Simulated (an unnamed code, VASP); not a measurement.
# Two plane-wave programs on GaHO2

```xyz
8
Lattice="2.9448 0.0000 0.0000 0.0000 4.3045 0.0000 0.0000 0.0000 4.8672" Properties=species:S:1:pos:R:3 pbc="T T T"
Ga    0.0000    3.3370    0.0061
Ga    1.4724    0.9674    2.4397
O     1.4724    0.0379    4.1384
O     0.0000    4.2666    1.7048
O     1.4724    2.1309    0.6962
O     0.0000    2.1736    3.1298
H     0.0000    2.9913    2.5248
H     1.4724    1.3131    0.0912
```

Change from the starting cell: volume scaled by 0.98.

Alike in both runs: task single point; functional PBE; k mesh 9 × 6 × 6; occupations fermi-dirac, width 0.05 eV; no spin polarisation.

|  | VASP | unnamed code |
| --- | --- | --- |
| version | VASP 6.6.1 | unnamed code |
| potentials or method | VASP PAW PBE potentials, release 64 (Ga_d, O, H) | unnamed-code PAW |
| plane-wave cutoff (eV) | 520 | 420 |
| valence electrons in the cell | 52 | 52 |

```tsv
	VASP	unnamed code	unnamed code less VASP
gap on the k mesh at the Fermi level (eV)	3.63	3.63	+0.006
least direct gap on the mesh (eV)	3.63	3.63	+0.006
pressure (GPa)	13.3	12.6	-0.76
largest component of the traceless stress (GPa)	0.15	0.23	+0.078
rms of the force components (eV/Å)	0.200	0.167	-0.0332
```

Atom by atom the forces differ by 0.035 eV/Å (rms over components).

Caveats: odd divisions of the mesh miss points on the zone boundary, where band edges often lie, so the gap on the mesh can be too wide (unnamed code); the pressure holds a Pulay correction of +1.0 GPa for the finite cutoff (unnamed code).

Run times:

|  | VASP | unnamed code |
| --- | --- | --- |
| wall time | not given | 2.8 s |
| run on | 1 core | 4 threads |
| processor | Intel Xeon 6975P-C (Granite Rapids) | Arm Neoverse V2 |
| launch command | `mpirun -np 1 vasp_std > vasp.out` | `dft run input.yaml --threads 4 --pin off --max-ram 10240MiB --backend cpu --events-out ev --progress --plain --runs-dir out` |

Each time is that of a single run on a host shared with other jobs, which can slow it. A time includes anything else that the run computed. The unnamed code was a development build. These times show the scale of the cost.
